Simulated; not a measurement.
# KAsF6: Core-electron binding energies

Cell: a COD entry, its atoms then relaxed with PBE in this cell, repeated to a supercell; a hole's nearest image is 7.3 Å away.

```cif
data_KAsF6
_symmetry_space_group_name_H-M 'R-3:H'
_symmetry_Int_Tables_number 148
_cell_length_a 7.3480
_cell_length_b 7.3480
_cell_length_c 7.2740
_cell_angle_alpha 90.000
_cell_angle_beta 90.000
_cell_angle_gamma 120.000
loop_
_atom_site_label
_atom_site_type_symbol
_atom_site_symmetry_multiplicity
_atom_site_Wyckoff_symbol
_atom_site_fract_x
_atom_site_fract_y
_atom_site_fract_z
K1 K 3 b 0.0000 0.0000 0.5000
As5 As 3 a 0.0000 0.0000 0.0000
F9 F 18 f 0.2585 0.4459 0.5245
```

One atom of each set is listed; the run and its k-mesh use a cell of 32 atoms with edges of 8.82, 8.82, 8.82 Å.

Method: Kohn–Sham DFT, PBE, plane waves and PAW, scalar-relativistic, 420 eV cutoff, Γ-centred 3×3×3 k-points, fixed occupations.

Each value is a total-energy difference between the cell with one core hole and the ground state (ΔSCF), counted from the top of the valence band. The cell with the hole is spin-polarised, as the shell with the hole is left with one unpaired spin. The periodic images are corrected with the calculated ε∞ = 2.02, 2.02, 2.05.

(1) What binding energies does the calculation give for K 2p, As 3d, F 1s?

Absolute PBE values can be off by an eV or more. Multiplets, satellites and widths aren't calculated.

The run took 18 min of wall time (17 min of CPU time) and 2 GiB at its peak, on 1 thread of Intel Xeon Processor @ 2.50GHz (Skylake/Cascade Lake) (x86_64; 62 cores open to the job, memory cap 3.0 GiB, no GPU), a shared host with a load of 0.9 a core.

Answers

(1) 

```tsv
line	atom	first shell	E_B (eV)	j = l + ½ / j = l − ½ (eV)
K 2p	1	12 F at 2.86–2.97 Å	289.4	288.5 / 291.2
As 3d	5	6 F at 1.76 Å	43.1	42.8 / 43.5
F 1s	9	1 As at 1.76 Å; also 2 K at 2.86–2.97 Å	681.3	–
```

For p, d and f shells E_B is the weighted mean of the two lines, whose splitting comes from the free atom's Dirac orbitals.
